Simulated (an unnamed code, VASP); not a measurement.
# One calculation of SiO2, two programs

```
Si O
1.0
     4.97389    0.00000    0.00000
    -2.48694    4.30751    0.00000
     0.00000    0.00000    5.47962
Si O
3 6
Direct
  0.52903 0.52903 0.00000
  0.00000 0.47097 0.66667
  0.47097 0.00000 0.33333
  0.26693 0.41408 0.78590
  0.58592 0.85285 0.11923
  0.14715 0.73307 0.45256
  0.41408 0.26693 0.21410
  0.73307 0.14715 0.54744
  0.85285 0.58592 0.88077
```

The cell comes from a database or a generator and needn't be the stable form of this composition.

Alike in both runs: functional PBE; k mesh 6 × 6 × 4; occupations gaussian, width 0.1 eV; no spin polarisation.

The unnamed code relaxed the structure, and its values are those at the end. VASP's run is a single point on that final structure, the one shown.

```csv
,VASP,unnamed code
version,VASP 6.6.1,unnamed code
potentials or method,"VASP PAW PBE potentials, release 64 (Si, O)","scalar-relativistic, plane waves, PAW"
plane-wave cutoff (eV),520,420
valence electrons in the cell,48,48
```

VASP gave:

- gap on the k mesh at the Fermi level (eV): 5.73
- least direct gap on the mesh (eV): 6.03
- pressure (GPa): 0.4
- rms of the force components (eV/Å): 0.022

Q: What did the unnamed code give for the same quantities?

A: gap on the k mesh at the Fermi level (eV): 5.73; least direct gap on the mesh (eV): 6.03; pressure (GPa): 0.3; rms of the force components (eV/Å): 0.022.

The unnamed code warned: «structure_snapped_to_symmetry».

A k mesh can miss the band edges.
